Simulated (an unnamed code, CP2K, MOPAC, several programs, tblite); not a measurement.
# Many methods on one cell: ZnGa₂S₄ (I-42m)

ZnGa₂S₄ (I-42m) from a database structure, relaxed with r2SCAN in the unnamed code, was computed with several methods. It is tetragonal, I-42m (No. 121); a = 5.192 Å, c = 10.798 Å in the conventional setting, 20.79 Å³ an atom. Zn has 4 S at 2.33 Å; Ga has 4 S at 2.29 Å; S has 2 Ga at 2.29 Å and 1 Zn at 2.33 Å. Calculated for a static, non-magnetic cell.

```
Zn Ga S
1.0
    -2.59585    2.59585    5.39905
     2.59585   -2.59585    5.39905
     2.59585    2.59585   -5.39905
Zn Ga S
1 2 4
Direct
  0.50000 0.50000 0.00000
  0.75000 0.25000 0.50000
  0.25000 0.75000 0.50000
  0.11617 0.11617 0.47829
  0.36211 0.88383 0.00000
  0.63789 0.63789 0.52171
  0.88383 0.36211 0.00000
```

Gaps and times are for a single point on this cell; volume and bulk modulus come from each method's own relaxation or energy curve at fixed shape, which is too stiff where a cell has free coordinates or axes. Times are rough, from shared hosts (Arm Neoverse V1), and each method has its own mesh and cell size. A double dagger marks a value from a curve with shape and coordinates held. PM6 (MOPAC), PM7 (MOPAC), GFN1-xTB (tblite), GFN2-xTB (tblite) treat a cluster of cells at its zone centre, which samples few k points: where these miss a band edge, the gap comes out too large for that reason alone. Gaps from k meshes are read at a limited set of points (mesh, symmetry points, PBE's band edges), so each method's own least gap may be somewhat smaller. xTB and the PM methods were fitted mostly to molecules, and can miss a solid's gap by electronvolts. Minimal bases can be far off for gaps. d marks a direct gap, i an indirect one (no mark: not told apart), a dash a value that wasn't computed or didn't pass its checks.

```json
{"method": "GFN1-xTB (tblite)", "kind": "tight binding", "gap (eV)": "1.56", "own volume (Å³/atom)": "21.87‡", "bulk modulus (GPa)": "68‡", "atoms computed": "56"}
{"method": "GFN2-xTB (tblite)", "kind": "tight binding", "gap (eV)": "2.48", "own volume (Å³/atom)": "22.29‡", "bulk modulus (GPa)": "53‡", "atoms computed": "56"}
{"method": "light PBE (260 eV, its own mesh)", "kind": "light plane-wave", "gap (eV)": "2.01 d", "own volume (Å³/atom)": "–", "bulk modulus (GPa)": "–", "atoms computed": "7", "processor time": "8.2 s"}
{"method": "PM7 (MOPAC)", "kind": "semi-empirical", "gap (eV)": "6.20", "own volume (Å³/atom)": "21.20‡", "bulk modulus (GPa)": "115‡", "atoms computed": "56"}
{"method": "PM6 (MOPAC)", "kind": "semi-empirical", "gap (eV)": "4.77", "own volume (Å³/atom)": "–", "bulk modulus (GPa)": "–", "atoms computed": "56"}
{"method": "PBE/SZV (CP2K)", "kind": "small basis", "gap (eV)": "1.87 d", "own volume (Å³/atom)": "21.20‡", "bulk modulus (GPa)": "89‡", "atoms computed": "7"}
{"method": "PBE", "kind": "semilocal", "gap (eV)": "2.01 d", "own volume (Å³/atom)": "21.47", "bulk modulus (GPa)": "69‡", "atoms computed": "7", "processor time": "45 s"}
{"method": "PBE/DZVP (CP2K)", "kind": "small basis", "gap (eV)": "1.96 d", "own volume (Å³/atom)": "21.52‡", "bulk modulus (GPa)": "73‡", "atoms computed": "7"}
{"method": "r2SCAN", "kind": "semilocal", "gap (eV)": "2.49 d", "own volume (Å³/atom)": "20.79", "bulk modulus (GPa)": "79‡", "atoms computed": "7", "processor time": "92 s"}
```

Against r2SCAN (2.49 eV) the nearest gap at the points sampled is that of GFN2-xTB (tblite) (-0.01 eV) and the farthest that of PM7 (MOPAC) (+3.71 eV). r2SCAN is only a yardstick of convenience: semilocal gaps usually lie below measured ones, which GLLB-SC and hybrids aim to mend.

Volumes against r2SCAN's: PBE +3.3 %.

Runs without a result: GLLB-SC (GPAW) (single point).

The runs are scalar-relativistic, without spin-orbit coupling.
